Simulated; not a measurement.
Zone-centre modes in AlGaN2

Computed with DFT LDA, scalar-relativistic, plane waves, PAW. Cutoff 420 eV, Γ-centred 8×8×4 k-points, Gaussian smearing of 0.05 eV. No spin polarisation.

The starting cell (relaxed at this level; it needn't be the usual structure):

```
Al Ga N
1.0
     3.11529    0.00000    0.00000
     0.00000    3.11529    0.00000
     0.00000    0.00000    8.76866
Al Ga N
2 2 4
Cartesian
  1.5576 1.5576 2.1922
  1.5576 1.5576 6.5765
  0.0000 0.0000 4.3843
  0.0000 0.0000 0.0000
  1.5576 0.0000 3.2446
  1.5576 0.0000 7.6290
  0.0000 1.5576 1.1397
  0.0000 1.5576 5.5240
```

Harmonic modes by finite displacements of 0.02 Å, without the LO–TO term. The cell doubles the primitive one, so its zone centre also holds the primitive cell's point q = (0, 0, 1/2).

Question: At this geometry, is the structure stable against these modes?

Answer: Yes: no mode is imaginary beyond 10 cm⁻¹, and only the three translations lie near zero.

Question: List the wavenumbers in cm⁻¹.

Answer: 0, 0, 0, 156, 156, 230, 234, 234, 258, 258, 357, 444, 584, 584, 587, 587, 630, 680, 680, 680, 680, 704, 736, 817.

Cost: 1 run of about 3.8 core-minutes, on Arm Neoverse N1 (shared hosts).